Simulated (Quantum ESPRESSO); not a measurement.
## KIO3 under changes of volume

One of the cells (18.387 Å³/atom); the others are scaled copies at fixed shape and fractional positions:

```
I K O
1.0
     3.16980    1.83008    2.64140
    -3.16980    1.83008    2.64140
     0.00000   -3.66017    2.64140
I K O
1 1 3
Direct
  0.50000 0.50000 0.50000
  0.00930 0.00930 0.00930
  0.10720 0.54420 0.54420
  0.54420 0.54420 0.10720
  0.54420 0.10720 0.54420
```

```yaml
Program: Quantum ESPRESSO 7.5
Functional: PBE
Potentials_or_basis: SSSP 1.3 efficiency PBE
Cutoff: 816 eV
Density_cutoff: 6531 eV
k_mesh: 6 × 6 × 6
Occupations: fermi-dirac, width 0.05 eV
Spin: no spin polarisation
```

```csv
volume (Å³/atom),energy over the lowest point (meV/atom),pressure (GPa),gap on the mesh (eV),largest force (eV/Å)
17.284,169.88,20.5,2.94,7.699
17.652,126.02,17.3,2.93,6.705
18.020,89.26,14.3,2.91,5.785
18.387,58.89,11.7,2.90,4.934
18.755,?,?,?,?
19.123,14.80,7.2,2.86,3.415
19.491,0.00,5.3,2.84,2.738
```

**Question.** What does the run at 18.755 Å³/atom give?

**Answer.** Energy over the lowest point 34.25 meV/atom; pressure 9.3 GPa; gap on the mesh 2.88 eV; largest force 4.146 eV/Å.

Worked out: A Birch-Murnaghan fit of order 3 (a polynomial in V^(-2/3)) to the other rows has no minimum within the range. It gives 34.25 meV/atom at 18.755 Å³/atom, against the run's 34.25, and -dE/dV = 9.6 GPa, against 9.3. A straight line through the other rows of the gap, of slope -0.844 eV per unit of ln V (its deformation potential), gives 2.88 eV, against the run's 2.88.

Energies are extrapolated to zero smearing.

Caveats: spin-orbit coupling is left out, which moves the levels of the heavy elements; forces of over 1 eV/Å show positions far from the minimum, so gaps and moduli don't describe the material at rest.

A mesh can miss the band edges.

Cost: 7 timed runs behind this (PBE single point; inputs of 5 atoms) took 78 to 82 s of wall time each (median 80 s), on one thread of Arm Neoverse V1. Launch command: `OMP_NUM_THREADS=1 pw.x -in pw.in > pw.out`. The hosts were shared with other jobs.
